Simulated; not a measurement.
# Ag (P6_3/mmc): a series of runs

Runs on Ag. Level: PBEsol. Tasks: band structure, single point, equation of state.

Program: an electronic-structure code. These are calculated values, not measurements. Logs are shortened: lines on timing, memory, paths and dates and some standing lists are left out, and cuts for length are marked.

## 1. The crystal as given

The structure is hexagonal, space group P6_3/mmc (No. 194). The conventional cell has a = 2.930 Å, b = 2.930 Å, c = 4.790 Å, α = 90.00°, β = 90.00°, γ = 120.00°. Ag (site symmetry -6m2) is surrounded by 12 Ag at 2.93 Å.

This isn't the form of Ag at room conditions, which is fcc.

## 2. Band structure, PBEsol, 17.80 Å³/atom

Input file input.yaml:

```yaml
crystal:
  lattice:
    - [2.93, -0.0586, 0.0]
    - [-1.5157490887, 2.5667544331, 0.0]
    - [0.0, 0.0, 4.79]
  atoms:
    - { symbol: Ag, position: [0.6666666667, 0.3333333333, 0.75] }
    - { symbol: Ag, position: [0.3333333333, 0.6666666667, 0.25] }
hamiltonian:
  xc: pbesol
  pseudopotentials: { kind: paw }
kpoints:
  mp_grid: { grid: [9, 9, 5] }
  band_path:
    path:
      - [[0.0, 0.0, 0.0], [-0.5, 0.5, 0.0], [-0.6661329064, 0.3215055822, 0.0], [-0.5, 0.0, 0.0], [-0.5, 0.0, -0.5], [-0.3338670936, -0.3215055822, -0.5], [0.0, -0.5, -0.5], [0.0, -0.5, 0.0], [-0.3338670936, -0.3215055822, 0.0]]
      - [[-0.6661329064, 0.3215055822, -0.5], [-0.5, 0.5, -0.5], [0.0, 0.0, -0.5]]
      - [[-0.5, 0.5, 0.0], [-0.5, 0.5, -0.5]]
    npoints: 14
scf:
  occupations: { method: fermi_dirac, width: 0.05 }
  n_extra_bands: 6
output:
  forces: true
  stress: true
  eigenvalues: true
  fatbands: true
  write_density: true
  write_potential: true
  elf: true
  volumetric_format: npy
```

Potentials or basis: built-in PAW.

Command:

```sh
$ dft run input.yaml --threads 2 --pin off --max-ram 5632MiB --backend cpu --events-out ev --progress --plain --runs-dir out
```

The log of the run:

```text
Warning: RAYON_NUM_THREADS=2 ignored (pool sized by the plan → 2); use --threads N
scf.n_extra_bands = 6 over 19 filled bands (N_el = 38.0): the run solves 25 bands
Engine: dft, x86_64-unknown-linux-gnu
Pseudopotentials: kind: paw
Pseudopotential: Ag, paw, valence charge 19, recommended cutoff 420 eV (normal), Ag.paw
Functional definition: PBEsol
  exchange = pbesol_x
  correlation = pbesol_c
Crystal: 2 atoms, lattice volume = 35.598 Å³
Basis set: ecut = 420 eV, 697 PW (Γ), exchange–correlation on 40×40×72 points (8 copies of the dense FFT grid, shifted against one another)
Bands: 25, of which v1, the nominal top of the filled ones, is band 19 counted from 1 (18 counted from 0)
Symmetry: 4 space group operations
Space group: P21/m (ITA 11), of the structure as read, at distance tolerance 3.3e-5 Å
k-points: 123 of 405
Non-local potential: Ag, projectors of the file, l = 0: 3, l = 1: 2, l = 2: 2, l = 3: 1
PAW form: soft (Blöchl's): semilocal exchange-correlation on the pseudo side does not see the compensation charge
PAW frozen core: Ag, regenerated for the run's functional, and the local potential with it (the file was generated under x = pbe(κ = 0.804, μ = 0.2195149727645171), c = pbe(β = 0.06672455060314922))
PAW one-centre angular grid: Ag, 590 points (default); XC on 64 Gauss nodes
Initial density: superposition of atomic densities (neutral atoms: chi_scale 0, normalization atom), corrected by the library's trained network
Initial wavefunctions: pseudopotential atomic-orbital guess
Functional: x = pbesol(κ = 0.804, μ = 0.12345679012345678), c = pbesol(β = 0.046)
SCF iter   1: F=—  HF=-15044.478888 eV  |F-HF|=—  |Δ(HF+E_count)|=         —  Δρ=1.01e-2  dr2=3.43e-2  ethr=1.77e-3  ⟨swp⟩=5.0  Hψ=11840  notcnv=0  defer=66
preconditioner: auto → none  [insulator: Δε(μ)=0.259 eV  Ē_g=12.917 eV  σ=0.050 eV  W_gap=0.82  n_scr=10 (ndim 8)  ℏωp=29.2 eV  f_vac=0.000  D(μ)=0.13/eV (n_scr^D=0)  ε∞_Penn≈6.1]
SCF iter   2: F=—  HF=-15044.469436 eV  |F-HF|=—  |Δ(HF+E_count)|=   9.45e-3  Δρ=1.71e-3  dr2=3.42e-4  ethr=9.04e-5  ⟨swp⟩=2.4  Hψ=5836  notcnv=0  defer=170
SCF iter   3: F=—  HF=-15044.469375 eV  |F-HF|=—  |Δ(HF+E_count)|=   6.07e-5  Δρ=7.26e-4  dr2=7.85e-5  ethr=9.00e-7  ⟨swp⟩=2.1  Hψ=4274  notcnv=0  defer=170
SCF iter   4: F=—  HF=-15044.469350 eV  |F-HF|=—  |Δ(HF+E_count)|=   2.54e-5  Δρ=3.24e-5  dr2=1.29e-7  ethr=2.07e-7  ⟨swp⟩=2.2  Hψ=5106  notcnv=0  defer=170
iter 5 did not close the SCF: its close was put off for the readings that it lacked (scf_convergence_deferred on its scf_iter line)
SCF iter   5: F=-15044.469350 eV  HF=-15044.469350 eV  |F-HF|=1.91e-9  |Δ(HF+E_count)|=   1.05e-7  Δρ=3.77e-6  dr2=3.10e-9  ethr=3.40e-10  ⟨swp⟩=2.0  Hψ=4289  notcnv=0  defer=170
SCF iter   6: F=-15044.469350 eV  HF=-15044.469350 eV  |F-HF|=1.64e-10  |Δ(HF+E_count)|=  4.35e-10  Δρ=1.01e-6  dr2=2.33e-10  ethr=8.16e-12  ⟨swp⟩=7.7  Hψ=16846  notcnv=0
SCF 1 converged in 6 iterations: F = -15044.469350 eV  dr2 = 2.33e-10
NSCF: frozen V_eff on 157 k-points
SCF converged after 6 iterations
Free energy (F): -15044.469350 eV
Harris-Foulkes:  -15044.469350 eV  (|F-HF|=1.64e-10)
Internal energy: -15044.468028 eV  (E = F + TS)
E sigma→0 (E₀):  -15044.468689 eV
Entropy (-TS):   -0.001322 eV (-0.661 meV/atom)
Fermi energy:    16.263271 eV
--- Per-component energies (eV) ---
  E_band       = -505.097038
  E_kinetic    = 1053.085395
  E_local      = -4523.281631  (includes V_loc(G=0)·N_el)
  E_nonlocal   = 165.373278
  E_hartree    = 2044.962270
  E_xc         = -366.497929
  E_vxc        = -467.564661  (∫ρ·V_xc dr)
  E_paw        = -7669.236829  (= ΣΔE_a)
  E_vpaw       = -822.634012  (= ΣTr[D̂ρ^β])
  E_aug_tail   = 0.000608  (compensation charges beyond the density's cutoff)
  E_ewald      = -5749.518668
  E_core_change = 0.645478  (= ΣΔE_core)
  E_smearing   = -0.001322  (= −TS)
  E_closure    = 0.000000  (closes the sum)
  Σ components = -15044.469350   (vs F -15044.469350, Δ=0.00e0)
--- Forces (eV/Å), atoms counted from 1 ---
  atom   1  Ag    -0.03997126    -0.00125476     0.00000000
  atom   2  Ag     0.03997126     0.00125476     0.00000000
  max |Σ_I F_I| component: 6.94e-18 eV/Å
--- Stress (GPa, compression-positive) ---
       -7.168446       1.987371       0.000000
        1.987371      -6.903611       0.000000
        0.000000       0.000000      -5.600647
  P = ⅓ Tr σ = -6.5576 GPa (-65.576 kbar)
--- Band table (eV; the first three rows and the last of 123) ---
  k-point 0: bands = ["-75.5281", "-75.5143", "-39.0895", "-38.9804", "-38.9728", "-38.9596", "-38.9514", "-38.9510", "8.6810", "10.0857", "11.5232", "11.5942", "11.7677", "11.8636", "12.0681", "12.2207", "12.2907", "13.1702", "13.2384", "15.8565", "19.5433", "31.4898", "33.4135", "33.5612", "33.6241"]
  k-point 1: bands = ["-75.5268", "-75.5156", "-39.0764", "-38.9785", "-38.9709", "-38.9641", "-38.9616", "-38.9534", "8.9780", "10.1390", "11.4734", "11.5428", "11.6937", "11.7888", "11.9942", "12.3888", "12.4788", "13.1363", "13.2074", "14.3447", "21.5731", "31.1391", "32.6119", "33.0527", "33.6203"]
  k-point 2: bands = ["-75.5234", "-75.5191", "-39.0420", "-38.9993", "-38.9731", "-38.9667", "-38.9653", "-38.9588", "9.7208", "10.1795", "11.4555", "11.5447", "11.5662", "11.7589", "11.8492", "12.4323", "12.7174", "12.8063", "12.9923", "13.0715", "25.0793", "28.8064", "31.7351", "32.1602", "33.9307"]
  k-point 122: bands = ["-75.5127", "-75.5110", "-39.0798", "-39.0724", "-39.0132", "-39.0036", "-38.9933", "-38.9812", "10.3509", "10.6055", "10.9130", "11.1711", "11.9102", "12.4002", "12.5503", "12.7505", "13.1901", "13.3899", "15.5494", "17.0030", "22.5263", "23.7680", "26.3486", "27.8197", "28.4757"]
```

bands.tsv:

```text
# k_distance	band_0	band_1	band_2	band_3	band_4	band_5	band_6	band_7	band_8	band_9	band_10	band_11	band_12	band_13	band_14	band_15	band_16	band_17	band_18	band_19	band_20	band_21	band_22	band_23	band_24
# fermi_ev = 16.263271
[... 177 lines left out ...]
8.646144	-91.776608	-91.776009	-55.349681	-55.346938	-55.257518	-55.252535	-55.249710	-55.246415	-6.104980	-6.026650	-5.481978	-5.424305	-3.888573	-3.706401	-3.239230	-3.023969	-2.891096	-2.874579	0.415766	0.634872	3.996239	4.029920	13.422229	13.459144	13.504136
8.692992	-91.776308	-91.776308	-55.348483	-55.348483	-55.254790	-55.254790	-55.248126	-55.248126	-6.066753	-6.066753	-5.456718	-5.456718	-3.798369	-3.798369	-3.122512	-3.122512	-2.883949	-2.883949	0.527282	0.527282	3.991720	3.991720	13.537292	13.537292	13.770349
```

fatbands.tsv:

```text
# ik	k_distance	band	e_minus_ef	ag0_l0_4S	ag0_l0_5S	ag0_l1_4P	ag0_l2_4D	ag1_l0_4S	ag1_l0_5S	ag1_l1_4P	ag1_l2_4D
# fermi_ev = 16.263271
# lock_threshold_ev = 1e-12
# [0, 0, 0] at k_distance = 0.000000
# [-0.5, 0.5, 0] at k_distance = 1.217194
# [-0.6661329064, 0.3215055822, 0] at k_distance = 1.969211
# [-0.5, 0, 0] at k_distance = 2.646887
# [-0.5, 0, -0.5] at k_distance = 3.302751
# [-0.3338670936, -0.3215055822, -0.5] at k_distance = 3.980427
# [0, -0.5, -0.5] at k_distance = 4.696239
# [0, -0.5, 0] at k_distance = 5.352104
# [-0.3338670936, -0.3215055822, 0] at k_distance = 6.067916
# [-0.6661329064, 0.3215055822, -0.5] at k_distance = 6.067916
# [-0.5, 0.5, -0.5] at k_distance = 6.819933
# [0, 0, -0.5] at k_distance = 8.037127
# [-0.5, 0.5, 0] at k_distance = 8.037127
# [-0.5, 0.5, -0.5] at k_distance = 8.692992
# jumps = 113 142
# n_points = 157
0	0.000000	0	-91.791407	0.485185	0.014812	0.000000	0.000001	0.485185	0.014812	0.000000	0.000001
0	0.000000	1	-91.777600	0.497951	0.000954	0.000000	0.001093	0.497951	0.000954	0.000000	0.001093
0	0.000000	2	-55.352771	0.000000	0.000000	0.499997	0.000001	0.000000	0.000000	0.499997	0.000001
0	0.000000	3	-55.243636	0.000000	0.000000	0.499976	0.000021	0.000000	0.000000	0.499976	0.000021
0	0.000000	4	-55.236069	0.000000	0.000000	0.499979	0.000018	0.000000	0.000000	0.499979	0.000018
0	0.000000	5	-55.222870	0.000000	0.000000	0.499977	0.000019	0.000000	0.000000	0.499977	0.000019
[... 2053 lines left out ...]
82	4.593980	9	-6.020635	0.000135	0.040307	0.000204	0.458841	0.000135	0.040307	0.000204	0.458841
82	4.593980	10	-5.407968	0.000000	0.000025	0.000064	0.498302	0.000000	0.000025	0.000064	0.498302
82	4.593980	11	-5.407968	0.000000	0.0
```

Run time: 3.9 s. Hardware: 2 threads of Intel Xeon 6975P-C (Granite Rapids), shared host; peak memory 0.4 GiB.

What came out:

```yaml
Free_energy: -15044.4693 eV
Pressure: -6.6 GPa
Largest_force: 0.040 eV/Å
Band_gap_on_the_k_mesh: none (metal or under the smearing width)
```

Caveat: the PAW data sets come from PBE, with cores solved anew for the run's functional, which leaves a small shift of forces and pressure.

## 3. Band structure, PBEsol, 17.80 Å³/atom

Input file input.yaml:

```yaml
crystal:
  lattice:
    - [2.93, -0.0293, 0.0]
    - [-1.4903745443, 2.5521044331, 0.0]
    - [0.0, 0.0, 4.79]
  atoms:
    - { symbol: Ag, position: [0.6666666667, 0.3333333333, 0.75] }
    - { symbol: Ag, position: [0.3333333333, 0.6666666667, 0.25] }
hamiltonian:
  xc: pbesol
  pseudopotentials: { kind: paw }
kpoints:
  mp_grid: { grid: [9, 9, 5] }
  band_path:
    path:
      - [[0.0, 0.0, 0.0], [-0.5, 0.5, 0.0], [-0.6665333067, 0.3274914183, 0.0], [-0.5, 0.0, 0.0], [-0.5, 0.0, -0.5], [-0.3334666933, -0.3274914183, -0.5], [0.0, -0.5, -0.5], [0.0, -0.5, 0.0], [-0.3334666933, -0.3274914183, 0.0]]
      - [[-0.6665333067, 0.3274914183, -0.5], [-0.5, 0.5, -0.5], [0.0, 0.0, -0.5]]
      - [[-0.5, 0.5, 0.0], [-0.5, 0.5, -0.5]]
    npoints: 14
scf:
  occupations: { method: fermi_dirac, width: 0.05 }
  n_extra_bands: 6
output:
  forces: true
  stress: true
  eigenvalues: true
  fatbands: false
```

Potentials or basis: built-in PAW.

Command:

```sh
$ dft run input.yaml --threads 2 --pin off --max-ram 5632MiB --backend cpu --events-out ev --progress --plain --runs-dir out
```

Wall time 3.3 s (2 threads of Intel Xeon 6975P-C (Granite Rapids), shared host); peak memory 0.39 GiB.

The run converged. Its results:

```yaml
Free_energy: -15044.4755 eV
Pressure: -6.7 GPa
Largest_force: 0.020 eV/Å
Band_gap_on_the_k_mesh: none (metal or under the smearing width)
```

Caveat: the PAW data sets come from PBE, with cores solved anew for the run's functional, which leaves a small shift of forces and pressure.

## 4. Single point, PBEsol, 16.74 Å³/atom (volume scaled by 0.94)

Input file input.yaml:

```yaml
crystal:
  lattice:
    - [2.8701872985, 0.0, 0.0]
    - [-1.4350936493, 2.4856551142, 0.0]
    - [0.0, 0.0, 4.6922174607]
  atoms:
    - { symbol: Ag, position: [0.6666666667, 0.3333333333, 0.75] }
    - { symbol: Ag, position: [0.3333333333, 0.6666666667, 0.25] }
hamiltonian:
  xc: pbesol
  pseudopotentials: { kind: paw }
kpoints:
  mp_grid: { grid: [10, 10, 6] }
scf:
  occupations: { method: fermi_dirac, width: 0.05 }
output:
  forces: true
  stress: true
  eigenvalues: true
```

Command:

```sh
$ dft run input.yaml --threads 2 --pin off --max-ram 5632MiB --backend cpu --events-out ev --progress --plain --runs-dir out
```

Run time: 0.86 s. Hardware: 2 threads of Intel Xeon 6975P-C (Granite Rapids), shared host; peak memory 0.34 GiB.

It converged, with:

* Free energy: -15044.4727 eV
* Pressure: -0.1 GPa
* Band gap on the k mesh: none (metal or under the smearing width)

Caveat: the PAW data sets come from PBE, with cores solved anew for the run's functional, which leaves a small shift of forces and pressure.

## 5. Single point, PBEsol, 17.09 Å³/atom (volume scaled by 0.96)

input.yaml, as its differences from that of step 4:

```diff
@@ -2,5 +2,5 @@
   lattice:
-    - [2.8701872985, 0.0, 0.0]
-    - [-1.4350936493, 2.4856551142, 0.0]
-    - [0.0, 0.0, 4.6922174607]
+    - [2.8904005511, 0.0, 0.0]
+    - [-1.4452002756, 2.5031603044, 0.0]
+    - [0.0, 0.0, 4.7252623344]
   atoms:
```

Command:

```sh
$ dft run input.yaml --threads 2 --pin off --max-ram 5632MiB --backend cpu --events-out ev --progress --plain --runs-dir out
```

It took 0.8 s on 2 threads of Intel Xeon 6975P-C (Granite Rapids), shared host; peak memory 0.34 GiB.

The run converged. Its results:

```
Free energy            : -15044.4672 eV
Pressure               : -2.4 GPa
Band gap on the k mesh : none (metal or under the smearing width)
```

Caveat: the PAW data sets come from PBE, with cores solved anew for the run's functional, which leaves a small shift of forces and pressure.

## 6. Single point, PBEsol, 17.45 Å³/atom (volume scaled by 0.98)

input.yaml, as its differences from that of step 5:

```diff
@@ -2,5 +2,5 @@
   lattice:
-    - [2.8904005511, 0.0, 0.0]
-    - [-1.4452002756, 2.5031603044, 0.0]
-    - [0.0, 0.0, 4.7252623344]
+    - [2.910334978, 0.0, 0.0]
+    - [-1.455167489, 2.5204240244, 0.0]
+    - [0.0, 0.0, 4.7578513803]
   atoms:
```

Potentials or basis: built-in PAW.

Command:

```sh
$ dft run input.yaml --threads 2 --pin off --max-ram 5632MiB --backend cpu --events-out ev --progress --plain --runs-dir out
```

Wall time 0.92 s (2 threads of Intel Xeon 6975P-C (Granite Rapids), shared host); peak memory 0.34 GiB.

The run converged. Its results:

| Property | Result |
| --- | --- |
| Free energy | -15044.4521 eV |
| Pressure | -4.4 GPa |
| Band gap on the k mesh | none (metal or under the smearing width) |

Caveat: the PAW data sets come from PBE, with cores solved anew for the run's functional, which leaves a small shift of forces and pressure.

## 7. Single point, PBEsol, 17.81 Å³/atom

input.yaml, as its differences from that of step 6:

```diff
@@ -2,5 +2,5 @@
   lattice:
-    - [2.910334978, 0.0, 0.0]
-    - [-1.455167489, 2.5204240244, 0.0]
-    - [0.0, 0.0, 4.7578513803]
+    - [2.93, 0.0, 0.0]
+    - [-1.465, 2.5374544331, 0.0]
+    - [0.0, 0.0, 4.79]
   atoms:
```

Command:

```sh
$ dft run input.yaml --threads 2 --pin off --max-ram 5632MiB --backend cpu --events-out ev --progress --plain --runs-dir out
```

Wall time 0.79 s (2 threads of Intel Xeon 6975P-C (Granite Rapids), shared host); peak memory 0.34 GiB.

It converged, with:

| Property | Result |
| --- | --- |
| Free energy | -15044.4287 eV |
| Pressure | -6.1 GPa |
| Band gap on the k mesh | none (metal or under the smearing width) |

Caveat: the PAW data sets come from PBE, with cores solved anew for the run's functional, which leaves a small shift of forces and pressure.

## 8. Single point, PBEsol, 18.16 Å³/atom (volume scaled by 1.02)

input.yaml, as its differences from that of step 7:

```diff
@@ -2,5 +2,5 @@
   lattice:
-    - [2.93, 0.0, 0.0]
-    - [-1.465, 2.5374544331, 0.0]
-    - [0.0, 0.0, 4.79]
+    - [2.949404539, 0.0, 0.0]
+    - [-1.4747022695, 2.5542592568, 0.0]
+    - [0.0, 0.0, 4.8217227788]
   atoms:
```

Command:

```sh
$ dft run input.yaml --threads 2 --pin off --max-ram 5632MiB --backend cpu --events-out ev --progress --plain --runs-dir out
```

It took 0.81 s on 2 threads of Intel Xeon 6975P-C (Granite Rapids), shared host; peak memory 0.34 GiB.

It converged, with:

* Free energy: -15044.3980 eV
* Pressure: -7.6 GPa
* Band gap on the k mesh: none (metal or under the smearing width)

Caveat: the PAW data sets come from PBE, with cores solved anew for the run's functional, which leaves a small shift of forces and pressure.

## 9. Single point, PBEsol, 18.52 Å³/atom (volume scaled by 1.04)

input.yaml, as its differences from that of step 8:

```diff
@@ -2,5 +2,5 @@
   lattice:
-    - [2.949404539, 0.0, 0.0]
-    - [-1.4747022695, 2.5542592568, 0.0]
-    - [0.0, 0.0, 4.8217227788]
+    - [2.9685570532, 0.0, 0.0]
+    - [-1.4842785266, 2.5708458207, 0.0]
+    - [0.0, 0.0, 4.8530335443]
   atoms:
@@ -19 +19,5 @@
   eigenvalues: true
+  write_density: true
+  write_potential: true
+  elf: true
+  volumetric_format: npy
```

Potentials or basis: built-in PAW.

Command:

```sh
$ dft run input.yaml --threads 2 --pin off --max-ram 5632MiB --backend cpu --events-out ev --progress --plain --runs-dir out
```

Wall time 1.1 s (2 threads of Intel Xeon 6975P-C (Granite Rapids), shared host); peak memory 0.35 GiB.

It converged, with:

```yaml
Free_energy: -15044.3612 eV
Pressure: -8.9 GPa
Band_gap_on_the_k_mesh: none (metal or under the smearing width)
```

Caveat: the PAW data sets come from PBE, with cores solved anew for the run's functional, which leaves a small shift of forces and pressure.

## 10. Single point, PBEsol, 18.87 Å³/atom (volume scaled by 1.06)

input.yaml, as its differences from that of step 9:

```diff
@@ -2,5 +2,5 @@
   lattice:
-    - [2.9685570532, 0.0, 0.0]
-    - [-1.4842785266, 2.5708458207, 0.0]
-    - [0.0, 0.0, 4.8530335443]
+    - [2.9874655697, 0.0, 0.0]
+    - [-1.4937327848, 2.5872210763, 0.0]
+    - [0.0, 0.0, 4.8839454194]
   atoms:
@@ -19,5 +19 @@
   eigenvalues: true
-  write_density: true
-  write_potential: true
-  elf: true
-  volumetric_format: npy
```

Command:

```sh
$ dft run input.yaml --threads 2 --pin off --max-ram 5632MiB --backend cpu --events-out ev --progress --plain --runs-dir out
```

It took 0.84 s on 2 threads of Intel Xeon 6975P-C (Granite Rapids), shared host; peak memory 0.34 GiB.

Results (log left out):

```
Free energy            : -15044.3190 eV
Pressure               : -10.0 GPa
Band gap on the k mesh : none (metal or under the smearing width)
```

Caveat: the PAW data sets come from PBE, with cores solved anew for the run's functional, which leaves a small shift of forces and pressure.

## 11. Equation of state, PBEsol

This step only gathers the single runs of the series.

What came out:

| Property | Result |
| --- | --- |
| Equilibrium volume | 16.73 Å³/atom (rough: see the caveat) |
| Bulk modulus at fixed shape and positions | 117 GPa (rough) |

Energy against volume, from the lowest point:
```tsv
volume (Å³/atom)	energy (meV/atom)
16.738	0.00
17.094	2.75
17.450	10.31
17.806	22.02
18.162	37.33
18.518	55.75
18.875	76.85
```

Caveat: the minimum lies near or beyond the end of the volumes run; the cell was scaled at fixed shape and fractional positions, which overstates the stiffness of a crystal with free parameters, most of all of layers and chains.
